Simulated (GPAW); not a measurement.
The system is Ti.

```xyz
2
Lattice="2.9500 0.0000 0.0000 -1.4750 2.5548 0.0000 0.0000 0.0000 4.6800" Properties=species:S:1:pos:R:3 pbc="T T T"
Ti    1.4750    0.8516    3.5100
Ti    0.0000    1.7032    1.1700
```

```yaml
Program: GPAW 26.7.0
Task: relaxation of cell and atoms
Functional: PBE
Dispersion: D3
Potentials_or_basis: GPAW PAW data sets (gpaw-data 1.2.1)
Cutoff: 600 eV
Basis: pw
k_mesh: 7 × 7 × 4
Occupations: fermi-dirac, width 0.05 eV
Spin: no spin polarisation
```

At the start: pressure -6.8 GPa; volume 17.64 Å³/atom.

Task: Where does the relaxation end?

Result: Over 23 steps the energy falls by 17.8 meV/atom and the volume is 16.57 Å³/atom (-6.0 %); space group P6_3/mmc (No. 194, to 0.05 Å).

The path:
```tsv
step	energy change (eV)	largest force (eV/Å)	pressure (GPa)	volume (Å³)
1	0.0000	0.0000	-6.82	35.27
2	-0.0128	0.0001	-5.70	34.88
3	-0.0292	0.0000	-3.52	34.17
4	-0.0355	0.0001	-0.52	33.28
5	-0.0240	0.0004	2.82	32.41
6	-0.0250	0.0001	2.68	32.44
7	-0.0265	0.0001	2.41	32.51
8	-0.0285	0.0001	2.02	32.61
9	-0.0307	0.0001	1.54	32.73
10	-0.0329	0.0001	0.99	32.87
11	-0.0346	0.0000	0.40	33.03
12	-0.0357	0.0000	-0.20	33.19
13	-0.0357	0.0000	-0.20	33.19
14	-0.0357	0.0000	-0.19	33.19
15	-0.0357	0.0000	-0.18	33.19
16	-0.0356	0.0000	-0.18	33.19
17	-0.0356	0.0000	-0.16	33.18
18	-0.0357	0.0000	-0.15	33.18
19	-0.0357	0.0000	-0.14	33.18
20	-0.0356	0.0000	-0.12	33.17
21	-0.0356	0.0001	-0.10	33.16
22	-0.0356	0.0001	-0.07	33.16
23	-0.0355	0.0001	-0.04	33.15
```

Final structure:
```
CELL_PARAMETERS angstrom
2.88330 0.00000 0.00000
-1.44165 2.49701 0.00000
0.00000 0.00000 4.60431
ATOMIC_POSITIONS crystal
Ti 0.66667 0.33333 0.75000
Ti 0.33333 0.66667 0.25000
```

Caveat: the real-space grid changes only in steps as the cell moves; pairwise dispersion overbinds metals, which lowers pressure and volume.

Run time: the PBE+D3 cell relaxation behind this (2 atoms in its input) took 3.7 min of wall time on one thread of Arm Neoverse V1. The host was shared, so the time is rough.
